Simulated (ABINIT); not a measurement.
Write the native input for ABINIT 10.8.3 (patched build) that does the following.

```yaml
Task: equation of state
Functional: PBE
Potentials_or_basis: JTH PAW PBE v2.0
Cutoff: 544 eV
k_mesh: 8 × 8 × 5
Occupations: fermi-dirac, width 0.05 eV
Spin: no spin polarisation
Fine-grid_cutoff: 1088.46 eV
Exchange_and_correlation_inside_the_PAW_spheres: full angular mesh (pawxcdev 0, this build's default; the released program takes 1)
```

The system is HfS2.

```
CELL_PARAMETERS angstrom
3.63966 0.00000 0.00000
-1.81983 3.15204 0.00000
0.00000 0.00000 6.05556
ATOMIC_POSITIONS crystal
Hf 0.00000 0.00000 0.00000
S 0.33333 0.66667 0.23605
S 0.66667 0.33333 0.76395
```

The cell is a database's computed one.

The input as run:

run.abi

```
# Datasets: one volume each
ndtset 7
getwfk -1
scalecart1 3*0.9795861087
scalecart2 3*0.9864848297
scalecart3 3*0.9932883884
scalecart4 3*1.0000000000
scalecart5 3*1.0066227096
scalecart6 3*1.0131594038
scalecart7 3*1.0196128224

# Pseudopotentials
pp_dirpath "./"
pseudos "Hf.GGA_PBE-JTH.xml, S.GGA_PBE-JTH.xml"

# Structure
acell 3*1.0
rprim
     6.8779684858     0.0000000000     0.0000000000
    -3.4389842429     5.9564954351     0.0000000000
     0.0000000000     0.0000000000    11.4433545989
ntypat 2
znucl 72 16
natom 3
typat 1 2 2
xred
     0.0000000000     0.0000000000     0.0000000000
     0.3333333333     0.6666666667     0.2360479500
     0.6666666667     0.3333333333     0.7639520500

# Plane-wave basis
ecut 544.227725 eV
pawecutdg 40.0

# k points
kptopt 1
ngkpt 8 8 5
nshiftk 1
shiftk 0.0 0.0 0.0

# Exchange and correlation
ixc 11

# Bands and occupations
nband 16
occopt 3
tsmear 0.05 eV

# SCF cycle
nstep 100
tolvrs 1.0e-9

# Output
iomode 3
prtwf 1
prtden 0
prteig 0
prtebands 0
enunit 1
```

Potentials or basis: JTH PAW PBE v2.0.

Launch:

```console
$ abinit run.abi > log 2>&1
```

It gave:

```
Equilibrium volume                        : 23.54 Å³/atom
Bulk modulus at fixed shape and positions : 92 GPa
Pressure derivative of the bulk modulus   : 4.1
```

Caveat: pressures at fixed basis lie under the slope of the energies; the cell was scaled at fixed shape and fractional positions, which overstates the stiffness of a crystal with free parameters, most of all of layers and chains; this functional lacks dispersion, which binds the layers, so the pressure and a relaxed spacing across them are unreliable.

Run time: 4.9 min on 1 thread of Arm Neoverse V1, on a shared host, peak memory 0.19 GiB.
